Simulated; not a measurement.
A run of the program is set up as follows.

input.yaml

```yaml
crystal:
  lattice:
    - [-3.55, 3.55, 3.135]
    - [3.55, -3.55, 3.135]
    - [3.55, 3.55, -3.135]
  atoms:
    - { symbol: "Y", position: [0.75, 0.25, 0.5] }
    - { symbol: "Y", position: [0.0, 0.0, 0.0] }
    - { symbol: V, position: [0.25, 0.75, 0.5], spin: 2.0 }
    - { symbol: V, position: [0.5, 0.5, 0.0], spin: 2.0 }
    - { symbol: O, position: [0.65, 0.84, 0.19] }
    - { symbol: O, position: [0.59, 0.9, 0.69] }
    - { symbol: O, position: [0.65, 0.46, 0.81] }
    - { symbol: O, position: [0.21, 0.9, 0.31] }
    - { symbol: O, position: [0.1, 0.79, 0.69] }
    - { symbol: O, position: [0.16, 0.35, 0.81] }
    - { symbol: O, position: [0.1, 0.41, 0.31] }
    - { symbol: O, position: [0.54, 0.35, 0.19] }
hamiltonian:
  xc: pbesol
  pseudopotentials: { kind: paw }
magnetization:
  spin_polarized: true
kpoints:
  mp_grid: { grid: [6, 6, 6] }
scf:
  occupations: { method: fermi_dirac, width: 0.05 }
output:
  forces: true
  stress: true
  eigenvalues: true
relax:
  f_tol: 0.01
  max_steps: 40
  cell: { stress_tol: 0.05 }
```

Potentials or basis: built-in PAW.

Run with:

```sh
$ dft run input.yaml --threads 4 --pin off --max-ram 11264MiB --backend cpu --events-out ev --progress --plain --runs-dir out
```

**Question.** What does it give for the net moment?

**Answer.** 0.00 μB per cell.

**Question.** Predict the space group after relaxing (to 0.05 Å).

**Answer.** I4_1/amd (No. 141).

Step by step:
```
step  energy change (eV)  largest force (eV/Å)  volume (Å³)
   1              0.0000                3.3590       158.04
   2             -0.8710                0.7582       149.75
   3             -1.2983                0.2481       155.57
   4             -1.3285                0.1768       157.01
   5             -1.3340                0.0305       157.63
   6             -1.3340                0.0010       157.64
   7             -1.3328                0.0011       157.64
   8             -1.3330                0.0005       157.61
   9             -1.3329                0.0005       157.61
```

Caveat: the plane-wave basis is chosen anew once the cell has moved, so the energies of steps on either side of that aren't comparable; the PAW data sets come from PBE, with cores solved anew for the run's functional, which leaves a small shift of forces and pressure; the starting moments weren't kept.

Time and hardware: the PBEsol cell relaxation behind this (12 atoms in its input) needed 98 s (wall time) on 4 threads of Intel Xeon Platinum 8375C (Ice Lake), with a peak memory of 0.95 GiB. The host was shared, and the program was a development build.
